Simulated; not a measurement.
Cell and atoms are relaxed with the symmetry kept. Start:

Space group Cmcm (No. 63). a = 6.636 Å, b = 4.620 Å, c = 7.790 Å, α = 90.00°, β = 90.00°, γ = 90.00°
```csv
atom,site,symmetry,x,y,z
Br,4a,2/m..,0.5000,0.5000,0.5000
Cl,4c,m2m,0.5000,0.1944,0.7500
```

Theory: DFT PBE+D3(BJ), scalar-relativistic, plane waves, PAW.

Settings: cutoff 420 eV, Γ-centred mesh 8×8×4 on the computed 4-atom cell, Gaussian smearing of 0.02 eV; no spin polarisation.

Question: What does it relax to?

Answer: The volume doesn't move by more than 0.01 Å³/atom to 29.86 Å³/atom, and the energy changes by under 0.1 meV/atom. Final structure:
```cif
data_structure
_symmetry_space_group_name_H-M 'Cmcm'
_symmetry_Int_Tables_number 63
_cell_length_a 6.6363
_cell_length_b 4.6201
_cell_length_c 7.7899
_cell_angle_alpha 90.000
_cell_angle_beta 90.000
_cell_angle_gamma 90.000
_cell_volume 238.84
loop_
_atom_site_label
_atom_site_type_symbol
_atom_site_symmetry_multiplicity
_atom_site_Wyckoff_symbol
_atom_site_fract_x
_atom_site_fract_y
_atom_site_fract_z
_atom_site_occupancy
Br1 Br 4 a 0.50000 0.50000 0.50000 1
Cl1 Cl 4 c 0.50000 0.19438 0.75000 1
```

Timing: a run of the PBE+D3(BJ) cell relaxation behind this (4 atoms in its input) needed 26 s on one thread of Intel Xeon Platinum 8259CL (Skylake/Cascade Lake), with a peak memory of 0.47 GiB. The host was shared with other jobs. The program was a development build.
